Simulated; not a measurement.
Na3OBr (Pm-3m) from a database structure at its r2SCAN geometry, run at 4 levels of theory. Calculated for a static, non-magnetic cell.

The LDA input:
```yaml
crystal:
  lattice:
    - [4.5358143295, 0.0, 0.0]
    - [0.0, 4.5358143295, 0.0]
    - [0.0, 0.0, 4.5358143295]
  atoms:
    - { symbol: Na, position: [0.0, 0.5, 0.5] }
    - { symbol: Na, position: [0.5, 0.0, 0.5] }
    - { symbol: Na, position: [0.5, 0.5, 0.0] }
    - { symbol: Br, position: [0.0, 0.0, 0.0] }
    - { symbol: O, position: [0.5, 0.5, 0.5] }
kpoints:
  mp_grid: { grid: [6, 6, 6] }
  band_path:
    path: [[0.0, 0.0, 0.0], [0.0, 0.5, 0.0], [0.5, 0.5, 0.0], [0.5, 0.5, 0.5]]
    npoints: 1
hamiltonian:
  xc: lda
scf:
  occupations: { method: fixed }
  n_extra_bands: 5
output:
  forces: true
  stress: true
  eigenvalues: true
```

Main results, then, where recorded, the levels near the gap in eV from the Fermi energy (columns number the bands from 0), one row a point of the path (Γ, X, M, R):
```
Crystal: 5 atoms, lattice volume = 93.318 Å³
Symmetry: 48 space group operations
Space group: Pm-3m (ITA 221)
```
```
Basis set: ecut = 420 eV, 1839 PW (Γ)
k-points: 20 of 216
SCF converged after 7 iterations
Free energy (F): -7653.505218 eV
Fermi energy:    3.257327 eV
--- Stress (GPa, compression-positive) ---
       -2.130822       0.000000       0.000000
        0.000000      -2.130822       0.000000
        0.000000       0.000000      -2.130822
  P = ⅓ Tr σ = -2.1308 GPa (-21.308 kbar)
```
```tsv
band_15	band_16	band_17	band_18	band_19	band_20	band_21	band_22
-2.596	-2.596	0.000	0.000	0.000	1.870	4.856	4.856
-2.466	-2.466	-0.819	-0.179	-0.179	4.165	5.515	5.791
-3.436	-2.401	-0.272	-0.272	-0.137	4.457	4.533	7.249
-3.103	-3.103	-0.725	-0.725	-0.725	5.961	5.961	5.961
```

The LDA gap is direct at Γ: 1.87 eV.

Question: In the first input these blocks are replaced (the band path and keys that only write files left aside):
```yaml
hamiltonian:
  xc: pbe
scf:
  occupations: { method: fixed }
  n_extra_bands: 10
magnetization:
  noncollinear: true
  spin_orbit: true
```
What comes out?

Answer:
```
Basis set: ecut = 420 eV, 1839 PW (Γ)
k-points: 20 of 216
SCF converged after 9 iterations
Free energy (F): -7814.706867 eV
Fermi energy:    3.720228 eV
--- Stress (GPa, compression-positive) ---
        1.622439       0.000000       0.000000
        0.000000       1.622439       0.000000
        0.000000       0.000000       1.622439
  P = ⅓ Tr σ = 1.6224 GPa (16.224 kbar)
```
```tsv
band_30	band_31	band_32	band_33	band_34	band_35	band_36	band_37	band_38	band_39	band_40	band_41	band_42	band_43	band_44	band_45
-2.630	-2.630	-2.630	-2.630	-0.055	-0.055	0.000	0.000	0.000	0.000	2.001	2.001	4.918	4.918	4.918	4.918
-2.772	-2.772	-2.504	-2.504	-0.795	-0.795	-0.191	-0.191	-0.175	-0.175	4.262	4.262	5.558	5.558	5.869	5.869
-3.459	-3.459	-2.570	-2.570	-0.301	-0.301	-0.283	-0.283	-0.141	-0.141	4.565	4.565	4.612	4.612	7.304	7.304
-3.136	-3.136	-3.136	-3.136	-0.725	-0.725	-0.702	-0.702	-0.702	-0.702	6.016	6.016	6.021	6.021	6.021	6.021
```
The PBE+SOC gap is direct at Γ: 2.00 eV. The mean pressure is +1.62 GPa (compression positive), so PBE+SOC would enlarge the cell's volume.

Question: In the first input these blocks are replaced (the band path and keys that only write files left aside):
```yaml
hamiltonian:
  xc: r2scan
```
What comes out?

Answer:
```
Basis set: ecut = 500 eV, 2373 PW (Γ)
k-points: 20 of 216
SCF converged after 7 iterations
Free energy (F): -7832.478419 eV
Fermi energy:    3.435284 eV
--- Stress (GPa, compression-positive) ---
       -0.000183       0.000000       0.000000
        0.000000      -0.000183       0.000000
        0.000000       0.000000      -0.000183
  P = ⅓ Tr σ = -0.0002 GPa (-0.002 kbar)
```
```tsv
band_15	band_16	band_17	band_18	band_19	band_20	band_21	band_22
-2.959	-2.959	0.000	0.000	0.000	2.612	5.401	5.401
-2.849	-2.849	-0.718	-0.159	-0.159	4.809	6.003	6.577
-3.736	-2.790	-0.271	-0.271	-0.122	5.095	5.215	7.888
-3.456	-3.456	-0.657	-0.657	-0.657	6.622	6.622	6.622
```
The r2SCAN gap is direct at Γ: 2.61 eV. The mean stress is close to zero (0.00 GPa).

HSE06. Against the first input these blocks differ (the band path and keys that only write files left aside):
```yaml
kpoints:
  mp_grid: { grid: [4, 4, 4] }
hamiltonian:
  xc: hse06
```

```
Basis set: ecut = 420 eV, 1839 PW (Γ)
k-points: 10 of 64
Exchange kernel: α = 0.2500, screened, ω = 0.2079 Å⁻¹, Wigner–Seitz truncation, v(0) = 1042.6859 eV·Å³, q-mesh 4×4×4
hybrid outer 1: dexx = +9.028e-3 eV, tail = 2.77e-5 eV
hybrid outer 2: dexx = +3.426e-7 eV, tail = 1.56e-8 eV, Δε = 2.31e-3 eV
hybrid SCF converged: 2 outer / 11 inner (+3 warm-up)
Free energy (F): -7816.445587 eV
Fermi energy:    2.682479 eV
--- Stress (GPa, compression-positive) ---
        0.412529       0.000000       0.000000
        0.000000       0.412529       0.000000
        0.000000       0.000000       0.412529
  P = ⅓ Tr σ = 0.4125 GPa (4.125 kbar)
```
```tsv
band_15	band_16	band_17	band_18	band_19	band_20	band_21	band_22
-2.705	-2.705	0.000	0.000	0.000	3.383	6.275	6.275
-2.566	-2.566	-0.768	-0.187	-0.187	5.664	6.917	7.423
-3.549	-2.503	-0.273	-0.273	-0.150	5.951	6.051	8.776
-3.211	-3.211	-0.713	-0.713	-0.713	7.512	7.512	7.512
```

The HSE06 gap is direct at Γ: 3.38 eV. The mean stress, +0.4 GPa, is small, and the program warns that its thresholds are loose for a hybrid's stress.

The hybrids run on coarser meshes, which limits their stresses and small splittings of levels.

Totals of different functionals, or with and without spin-orbit coupling, can't be compared.

Only the levels marked +SOC include spin-orbit coupling.

Time and hardware: 7 timed runs behind this (inputs of 5 atoms) took 1.7 to 22 s of wall time each (median 5.1 s), on 4 threads of Arm Neoverse V1. Of these: LDA single point, 1.7 s; PBE band structure, 1.7 s; r2SCAN single point, 3.7 s; PBE relaxation, 5.1 s; r2SCAN relaxation, 9.6 s; HSE06 single point, 22 s. Launch command: `dft run input.yaml --threads 4 --pin off --max-ram 5529MiB --backend cpu --events-out ev --progress --plain --runs-dir out`. This isn't a like-for-like benchmark. The hosts were shared, so the times are rough. The program was a development build.
